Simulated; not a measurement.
In2O3 with Ga replacing In: do the settings matter for the field gradients?

Cell: a supercell of In2O3 (corundum type, R-3c) built from a COD entry, with all atoms left at the host's positions.

Space group R3:H (No. 146); a = 10.9740, c = 14.5100 Å, γ = 120.00°.

| site | Wyckoff | site symmetry | x | y | z |
| --- | --- | --- | --- | --- | --- |
| Ga | 3a | 3. | 0.0000 | 0.0000 | 0.3573 |
| In2 | 9b | 1 | 0.1667 | 0.8333 | 0.6906 |
| In5 | 3a | 3. | 0.0000 | 0.0000 | 0.1427 |
| In6 | 9b | 1 | 0.1667 | 0.8333 | 0.4760 |
| In9 | 3a | 3. | 0.0000 | 0.0000 | 0.6427 |
| In10 | 9b | 1 | 0.8333 | 0.1667 | 0.3094 |
| In13 | 3a | 3. | 0.0000 | 0.0000 | 0.8573 |
| In14 | 9b | 1 | 0.8333 | 0.1667 | 0.5240 |
| O17 | 9b | 1 | 0.8157 | 0.9823 | 0.5833 |
| O18 | 9b | 1 | 0.3157 | 0.4823 | 0.5833 |
| O19 | 9b | 1 | 0.1490 | 0.1490 | 0.2500 |
| O20 | 9b | 1 | 0.3157 | 0.9823 | 0.5833 |
| O29 | 9b | 1 | 0.1843 | 0.0177 | 0.4167 |
| O30 | 9b | 1 | 0.6843 | 0.5177 | 0.4167 |
| O31 | 9b | 1 | 0.8510 | 0.8510 | 0.7500 |
| O32 | 9b | 1 | 0.6843 | 0.0177 | 0.4167 |

One atom of each set is listed; the run and its k-mesh use a cell of 40 atoms with edges of 7.97, 7.97, 7.97 Å.

Reference run. Method: Kohn–Sham DFT, PBE, plane waves and PAW, scalar-relativistic, 420 eV cutoff, Γ-centred 3×3×3 k-points, Fermi–Dirac smearing 0.01 eV.

**Question.** The input is changed as follows: `crystal.symmetry`: not typed → {detect: false}; `scf.n_extra_bands`: not typed → 2; `scf.occupations.method`: fermi_dirac → gaussian; `scf.occupations.width`: 0.01 → 0.15. What happens to V_zz (10²¹ V/m²) and η?

**Answer.** 

| site | V_zz reference | η reference | V_zz changed | η changed |
| --- | --- | --- | --- | --- |
| Ga | 2.15 | 0.00 | 2.15 | 0.00 |
| In2 | 4.83 | 0.01 | 4.83 | 0.01 |
| In5 | 4.81 | 0.00 | 4.81 | 0.00 |
| In6 | 4.78 | 0.05 | 4.78 | 0.05 |
| In9 | 4.88 | 0.00 | 4.88 | 0.00 |
| In10 | 4.88 | 0.01 | 4.88 | 0.01 |
| In13 | 4.87 | 0.00 | 4.87 | 0.00 |
| In14 | 4.83 | 0.08 | 4.83 | 0.08 |
| O19 | -4.51 | 0.46 | -4.51 | 0.46 |
| O20 | -4.54 | 0.58 | -4.54 | 0.58 |
| O29 | -5.57 | 0.84 | -5.57 | 0.84 |
| O30 | -4.55 | 0.52 | -4.55 | 0.52 |

All printed values agree. The table leaves out 4 of the 16 sites, with |V_zz| up to 4.63; their tensors move by 0.01 at most along any direction. The gap of 1.2 eV is far wider than the smearing, so the levels stay full or empty whatever the smearing's form; with a small gap this would fail. SCF iterations: 8 and 7.

On the reference run: The defect repeats with the cell of 40 atoms, so it feels its images: sites between two images don't show the values beside a lone defect, and zeros or small values of η there can come from the images' arrangement. In and O carry a gradient in the pure host already, so the values there aren't the defect's effect alone. Without spin–orbit coupling (the program notes it for In) the gradients can shift by some per cent, and by up to a factor of two, as the program warns. The cell keeps the host's lattice, where the PBE pressure is 6 GPa. The neighbours have not yet relaxed around the defect (largest force 1.7 eV/Å), so a real crystal will differ.

Of two timed runs behind this (inputs of 40 atoms), the shorter took 2.5 min of wall time and the longer 4.6 min, on one thread of Arm Neoverse V1. Launch command: `dft run input.yaml --threads 1 --pin off --max-ram 3072MiB --backend cpu --events-out ev --progress --plain --runs-dir out`. The machines were shared with other jobs. The program was a development build.
